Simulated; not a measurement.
BaCoSO:

```
Ba Co S O
1.0
     2.01771   -6.45690    0.00000
     2.01771    6.45690    0.00000
     0.00000    0.00000    6.17954
Ba Co S O
2 2 2 2
Direct
  0.38638 0.61362 0.75000
  0.61362 0.38638 0.25000
  0.09436 0.90564 0.75000
  0.90564 0.09436 0.25000
  0.69043 0.30957 0.75000
  0.30957 0.69043 0.25000
  0.00000 0.00000 0.00000
  0.00000 0.00000 0.50000
```

The cell is a database's computed one.

Base run:

| Quantity | Value |
| --- | --- |
| Program | unnamed code |
| Functional | PBE |
| Potentials or basis | built-in PAW |
| Cutoff | 420 eV (not typed: the program's choice for these potentials) |
| k mesh | 6 × 6 × 4 |
| Occupations | fermi-dirac, width 0.05 eV |
| Spin | collinear spin, ferromagnetic start |
| Starting moments | [0.0, 0.0, 2.0, 2.0, 0.0, 0.0, 0.0, 0.0] μB |
| Fixed moment | 4 μB |

Its results: pressure -5.8 GPa; site moments Ba -0.00; Co +1.60; S +0.06; O +0.16 μB; largest force 0.872 eV/Å.

Question: The run is repeated on the same cell with these changes: fixed moment from 4 μB to 5 μB; moments at the start from [0.0, 0.0, 2.0, 2.0, 0.0, 0.0, 0.0, 0.0] to [0.0, 0.0, 2.5, 2.5, 0.0, 0.0, 0.0, 0.0]. What comes out?

Answer: Pressure -4.8 GPa; site moments Ba -0.00; Co +1.93; S +0.10; O +0.20 μB; largest force 0.648 eV/Å.

Caveats: the total moment is fixed, so each spin has its own Fermi level; the thresholds are loose for stress.

Time and hardware: of two timed runs behind this (PBE single point; inputs of 8 atoms), the shorter took 17 s of wall time and the longer 23 s, on 4 threads of Arm Neoverse V1. Launch command: `dft run input.yaml --threads 4 --pin off --max-ram 11264MiB --backend cpu --events-out ev --progress --plain --runs-dir out`. The hosts were shared with other jobs. The program was a development build.
